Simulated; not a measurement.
**LaGe3Rh: band structure with LDA**

LaGe3Rh:

```
La Rh Ge
1.0
    -2.21609    2.21609    5.05065
     2.21609   -2.21609    5.05065
     2.21609    2.21609   -5.05065
La Rh Ge
1 1 3
Direct
  0.57868 0.57868 0.00000
  0.23888 0.23888 0.00000
  0.00038 0.00038 0.00000
  0.84193 0.34193 0.50000
  0.34193 0.84193 0.50000
```

The cell is a database's computed one.

```yaml
Program: an electronic-structure code
Task: band structure
Functional: LDA
Potentials_or_basis: built-in PAW
Cutoff: "420 eV (not typed: the program's choice for these potentials)"
k_mesh: 9 × 9 × 9
Occupations: fermi-dirac, width 0.05 eV
Spin: no spin polarisation
Path: "[[\"G\", \"X\", \"Y\", \"S\", \"G\", \"Z\", \"S1\", \"N\", \"P\", \"Y1\", \"Z\"], [\"X\", \"P\"]]"
Points_for_each_segment_of_the_path: 14
```

```json
{
  "Pressure": "-5.1 GPa",
  "Largest force": "0.149 eV/Å",
  "Band gap on the k mesh": "none (metal or under the smearing width)"
}
```

Forces in eV/Å, atoms in the order of the input:
```
La   0.000  0.000 -0.028
Rh   0.000  0.000  0.103
Ge   0.000  0.000  0.149
Ge   0.000  0.000 -0.112
Ge   0.000  0.000 -0.112
```

Stress tensor (GPa, compression positive):
```
-4.97  0.00  0.00
 0.00 -4.97  0.00
 0.00  0.00 -5.30
```

Levels at the corners of the path, in eV from the Fermi level:
| point | band 32 | band 33 | band 34 | band 35 | band 36 | band 37 | band 38 | band 39 |
| --- | --- | --- | --- | --- | --- | --- | --- | --- |
| Γ | -2.44 | -1.48 | -1.48 | 0.11 | 0.11 | 0.89 | 1.32 | 1.82 |
| X | -2.69 | -2.59 | -1.81 | -1.58 | 1.61 | 1.63 | 1.72 | 1.85 |
| Y | -2.50 | -2.17 | -1.79 | -1.31 | 1.50 | 1.63 | 1.69 | 1.81 |
| S | -2.26 | -1.86 | -1.31 | -0.33 | 0.70 | 1.42 | 1.70 | 1.71 |
| Γ | -2.44 | -1.48 | -1.48 | 0.11 | 0.11 | 0.89 | 1.32 | 1.82 |
| Z | -2.31 | -2.14 | -0.18 | 0.92 | 0.92 | 1.02 | 1.32 | 1.63 |
| S1 | -2.26 | -1.86 | -1.31 | -0.33 | 0.70 | 1.42 | 1.70 | 1.71 |
| N | -2.33 | -1.92 | -1.15 | -0.48 | 0.23 | 1.21 | 1.70 | 1.71 |
| P | -2.56 | -2.15 | -2.15 | -1.57 | 1.25 | 1.66 | 1.66 | 1.86 |
| Y1 | -2.50 | -2.17 | -1.79 | -1.31 | 1.50 | 1.63 | 1.69 | 1.81 |
| Z | -2.31 | -2.14 | -0.18 | 0.92 | 0.92 | 1.02 | 1.32 | 1.63 |
| X | -2.69 | -2.59 | -1.81 | -1.58 | 1.61 | 1.63 | 1.72 | 1.85 |
| P | -2.56 | -2.15 | -2.15 | -1.57 | 1.25 | 1.66 | 1.66 | 1.86 |

It took 22 s on 2 threads of Intel(R) Xeon(R) Platinum 8488C (Sapphire Rapids) (shared host), peak memory 0.68 GiB.

Caveat: spin-orbit coupling is left out, which moves the levels of the heavy elements; the PAW data sets come from PBE, with cores solved anew for the run's functional, which leaves a small shift of forces and pressure.
